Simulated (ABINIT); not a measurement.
Runs of ABINIT 10.8.3 (patched build) on HfN. It takes space group Fm-3m (No. 225, cubic). The conventional cell has a = 4.512 Å, b = 4.512 Å, c = 4.512 Å, α = 90.00°, β = 90.00°, γ = 90.00°. Hf (site symmetry m-3m) is surrounded by 6 N at 2.26 Å. N (site symmetry m-3m) is surrounded by 6 Hf at 2.26 Å. 

```csv
task,level,potentials or basis,cell,k mesh,cutoff (eV),cutoff smearing ecutsm (Ha),stop of the response cycle (tolvrs),acoustic sum rule (asr),cell freedom (optcell),optimiser (ionmov),gap on the mesh (eV),pressure (GPa),relaxed volume (Å³/atom)
single point,LDA,PseudoDojo NC SR LDA v0.4.1 standard,cell relaxed,8 × 8 × 8,1143,-,-,-,-,-,none,0.0,-
phonons,PBEsol,PseudoDojo NC SR PBEsol v0.4.1 standard,cell relaxed at zero pressure by an earlier run,"6 × 6 × 6, with 4 shifts",1143,0.5,1e-09,1,-,-,-,-0.3,-
single point,PBEsol,PseudoDojo NC SR PBEsol v0.4.1 standard,cell relaxed,8 × 8 × 8,1143,-,-,-,-,-,none,0.0,-
relaxation of cell and atoms,PBEsol,PseudoDojo NC SR PBEsol v0.4.1 standard,relaxed,8 × 8 × 8,1143,0.5,-,-,2,2,none,0.0,11.38
relaxation of cell and atoms,LDA,PseudoDojo NC SR LDA v0.4.1 standard,relaxed,8 × 8 × 8,1143,0.5,-,-,2,2,none,0.0,11.00
phonons at a zone-boundary q,PBEsol,PseudoDojo NC SR PBEsol v0.4.1 standard,as given,"6 × 6 × 6, with 4 shifts",980,-,1e-10,-,-,-,-,-3.3,-
single point,LDA,PseudoDojo NC SR LDA v0.4.1 standard,as given,8 × 8 × 8,952,-,-,-,-,-,none,-12.8,-
optical spectrum,LDA,PseudoDojo NC SR LDA v0.4.1 standard,as given,"6 × 6 × 6, with 4 shifts",952,-,-,-,-,-,-,(b),-
single point,PBEsol,PseudoDojo NC SR PBEsol v0.4.1 standard,as given,8 × 8 × 8,980,-,-,-,-,-,none,(a),-
```

Alike in all rows: no spin polarisation; smearing fermi-dirac 0.05 eV.

Q: Estimate the missing entries.

A: (a) -2.9; (b) -13.1.

Caveats: the cutoff is short for stress, so the pressure is rough (some runs); the intraband (Drude) term is left out (some runs); spectra need much finer meshes, so this one isn't converged (some runs); independent-particle spectra lack excitons (some runs).

A k mesh can miss the band edges, and the runs leave out spin-orbit coupling on Hf.

A gap of «none» marks a metal or a gap under the smearing width.

Timing: 9 timed runs behind this took 6.2 s to 5.7 min of wall time each (median 27 s), on 1 to 4 threads or MPI ranks of various Arm Neoverse and Intel Xeon processors. For example: PBEsol single point (2 runs, 2 atoms), 6.2 to 8.7 s each on 4 MPI ranks; LDA single point (2 runs, 2 atoms), 6.9 to 21 s each on 1 to 4 threads or MPI ranks; LDA cell relaxation (2 atoms), 27 s on 4 MPI ranks; PBEsol cell relaxation (2 atoms), 28 s on 4 MPI ranks; PBEsol phonon run, 75 s on 4 MPI ranks. Launch command of the longest: `mpirun --bind-to none -np 4 abinit run.abi > log 2>&1`. The times give a sense of scale, and aren't a controlled comparison. The hosts were shared with other jobs.
